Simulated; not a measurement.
CaSe under changes of volume

One of the cells (25.829 Å³/atom); the others are scaled copies at fixed shape and fractional positions:

```xyz
2
Lattice="0.0000 2.9560 2.9560 2.9560 0.0000 2.9560 2.9560 2.9560 0.0000" Properties=species:S:1:pos:R:3 pbc="T T T"
Se    2.9560    2.9560    2.9560
Ca    0.0000    0.0000    0.0000
```

* Program: an electronic-structure code
* Functional: r2SCAN
* Potentials or basis: all-electron LAPW, scalar-relativistic
* Cutoff: 171 eV (chosen from the basis error)
* Basis error allowed: 0.001 eV/atom
* k mesh: 8 × 8 × 8
* Occupations: fermi-dirac, width 0.05 eV
* Spin: no spin polarisation

| volume (Å³/atom) | energy over the lowest point (meV/atom) | pressure (GPa) | gap on the mesh (eV) |
| --- | --- | --- | --- |
| 24.280 | 23.60 | 4.4 | 2.33 |
| 24.796 | 11.64 | 3.0 | 2.39 |
| 25.313 | 3.99 | 1.8 | 2.44 |
| 25.829 | ? | ? | ? |
| 26.346 | 0.00 | -0.4 | 2.54 |
| 26.863 | 2.94 | -1.4 | 2.58 |
| 27.379 | 8.74 | -2.2 | 2.62 |

Task: What does the run at 25.829 Å³/atom give?

Result: Energy over the lowest point 0.24 meV/atom; pressure 0.6 GPa; gap on the mesh 2.49 eV.

Worked out: A Birch-Murnaghan fit of order 3 (a polynomial in V^(-2/3)) to the other rows has its minimum at 26.12 Å³/atom with B0 = V·E''(V) = 52 GPa and B' = 4.2. It gives 0.24 meV/atom at 25.829 Å³/atom, against the run's 0.24, and -dE/dV = 0.6 GPa, against 0.6. A straight line through the other rows of the gap, of slope 2.41 eV per unit of ln V, gives 2.49 eV, against the run's 2.49.

Energies are extrapolated to zero smearing.

A mesh can miss the band edges. Spin-orbit coupling on Se is left out.

Run times: 7 timed runs behind this (r2SCAN single point; inputs of 2 atoms) took 7.6 to 8.4 s of wall time each (median 8.3 s), on one thread of Arm Neoverse V1. Launch command: `dft run input.yaml --threads 1 --pin off --max-ram 3072MiB --backend cpu --events-out ev --progress --plain --runs-dir out`. The hosts were shared, so the times are rough. The program was a development build.
